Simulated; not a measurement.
# GaCl3: a short molecular-dynamics run

What does GaCl3 do over 40 steps of 3 fs at constant energy, with velocities drawn for 1200 K? The cell is a database structure of 8 atoms, taken as it stands, without a relaxation.

Program: an electronic-structure code. Level of theory: DFT PBE, plane waves, PAW, scalar-relativistic, no spin polarisation. These are calculated values, not measurements.

### 1 The starting structure

The cell holds 8 atoms (Cl6Ga2): a = 6.819 Å, b = 6.851 Å, c = 6.892 Å, α = 118.63°, β = 60.35°, γ = 119.84°.

Coordinates:

```
CELL_PARAMETERS angstrom
0.00000 6.81910 0.00000
5.94271 -3.40955 0.00000
-1.85128 3.40955 -5.69592
ATOMIC_POSITIONS crystal
Cl 0.73690 0.00000 0.00000
Cl 0.26310 0.00000 0.00000
Cl 0.30765 0.17440 0.55910
Cl 0.69235 0.82560 0.44090
Cl 0.17873 0.55276 0.19530
Cl 0.82127 0.44724 0.80470
Ga 0.34131 0.91264 0.23002
Ga 0.65869 0.08736 0.76998
```

### 2 Molecular dynamics

Contents of input.yaml:

```yaml
crystal:
  lattice:
    - [2.9e-07, 6.819099, 2.1e-07]
    - [5.94271286, -3.40954975, -1.0e-07]
    - [-1.85128286, 3.40954975, -5.6959219]
  atoms:
    - { symbol: Cl, position: [0.7369, 0.0, 0.0] }
    - { symbol: Cl, position: [0.2631, 0.0, 0.0] }
    - { symbol: Cl, position: [0.30765, 0.1744, 0.5591] }
    - { symbol: Cl, position: [0.69235, 0.8256, 0.4409] }
    - { symbol: Cl, position: [0.17873, 0.55276, 0.1953] }
    - { symbol: Cl, position: [0.82127, 0.44724, 0.8047] }
    - { symbol: Ga, position: [0.34131, 0.91264, 0.23002] }
    - { symbol: Ga, position: [0.65869, 0.08736, 0.76998] }
kpoints:
  mp_grid: { grid: [3, 3, 3] }
magnetization:
  spin_polarized: false
scf:
  occupations: { method: gaussian, width: 0.1 }
  mixing: { preconditioner: kerker }
hamiltonian:
  pseudopotentials: { kind: paw }
  xc: pbe
basis:
  ecutwfc: 420
  xc_grid: 4
md:
  timestep: 3.0
  n_steps: 40
  ensemble: nve
  temperature: 1200.0
  initial_velocities: maxwell_boltzmann
  seed: 292952
```

Started as:

```
dft run input.yaml --threads 2 --pin off --max-ram 2560MiB --backend cpu --events-out ev --progress --plain --runs-dir out
```

Before running it: what results should come out? Wanted: temperature, first and last step; temperature, second half; potential energy, second half; largest change of the total energy; mean square displacement, second half.

The runs gave:

| quantity | value |
| --- | --- |
| length | 40 steps of 3 fs |
| temperature, first and last step | 1200 and 542 K |
| temperature, second half | mean 425 K, from 341 to 542 K |
| potential energy, second half | +88 meV/atom from the start |
| largest change of the total energy | 0.41 meV/atom |
| mean square displacement, second half | Cl 0.138, Ga 0.044 Å² |

In words: The temperature starts at 1200 K and averages 425 K in the second half, where it ranges from 341 to 542 K. The total energy strays from its start by at most 0.41 meV/atom, 0.6 % of the mean kinetic energy, so a step of 3 fs is short enough over this time. The farthest move is 0.70 Å against a mean nearest distance of 2.1 Å: a large displacement, and the run is too short to tell whether atoms leave their places. Settings off the usual here: basis.xc_grid, scf.mixing.preconditioner. A run of 120 fs with 8 atoms shows the motion but fixes no equilibrium value.

Time and hardware: the run behind this (8 atoms in its input) took 7.3 min on 2 threads of Arm Neoverse N1. The host was shared, so the time is rough. The program was a development build.
